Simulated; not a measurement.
**HC (P-3m1), two-dimensional strain map**

Computed with DFT PBEsol, scalar-relativistic, plane waves, PAW. Settings: plane waves to 420 eV, k-mesh 12×12×6 (Γ-centred), Gaussian smearing 0.05 eV. No spin polarisation. Energies are free energies at this smearing, counted from the undisturbed cell; pressure is positive in compression.

Reference structure (as given, not relaxed at this level; it stands at 0.4 GPa, and it needn't be the usual structure):

```
H C
1.0
     2.52817    0.00000    0.00000
    -1.26408    2.18946    0.00000
     0.00000    0.00000    4.87345
H C
2 2
Direct
  0.33333 0.66667 0.77383
  0.66667 0.33333 0.22617
  0.33333 0.66667 0.54708
  0.66667 0.33333 0.45292
```

The cell holds layers and no dispersion correction was added, so their binding is poorly described.

The cell is strained by p along both x and y and by q along z, fractional coordinates fixed. Points are written (p, q).

Energy above the undisturbed cell in meV/atom (a dash: not computed):

```csv
p \ q,-0.080,-0.040,0.000,0.040,0.080
-0.080,293.4,214.5,181.0,184.2,217.1
-0.040,140.8,67.3,38.6,45.8,82.1
0.000,93.9,25.0,0.0,10.3,49.1
0.040,125.0,60.0,38.1,50.9,91.6
0.080,212.5,150.8,131.7,146.6,188.6
```

Pressure in GPa:

```csv
p \ q,-0.080,-0.040,0.000,0.040,0.080
-0.080,75.2,60.0,47.4,37.0,28.4
-0.040,42.5,29.9,19.7,11.3,4.6
0.000,19.5,8.9,0.4,-6.3,-11.7
0.040,3.5,-5.4,-12.5,-18.1,-22.5
0.080,-7.2,-15.0,-21.0,-25.7,-29.2
```

Gap on the k-mesh in eV:

```
 p \ q  -0.080  -0.040  0.000  0.040  0.080
-0.080    2.86    2.14   1.49   0.90   0.35
-0.040    3.79    3.09   2.45   1.87   1.34
 0.000    4.56    3.87   3.25   2.69   2.17
 0.040    5.20    4.53   3.92   3.37   2.86
 0.080    5.72    5.06   4.47   3.93   3.43
```

Run times: 25 of the runs behind this (PBEsol single point; inputs of 4 atoms) took 0.61 to 1 s of wall time each (median 0.68 s), on one thread (processor not recorded). The program was a development build.
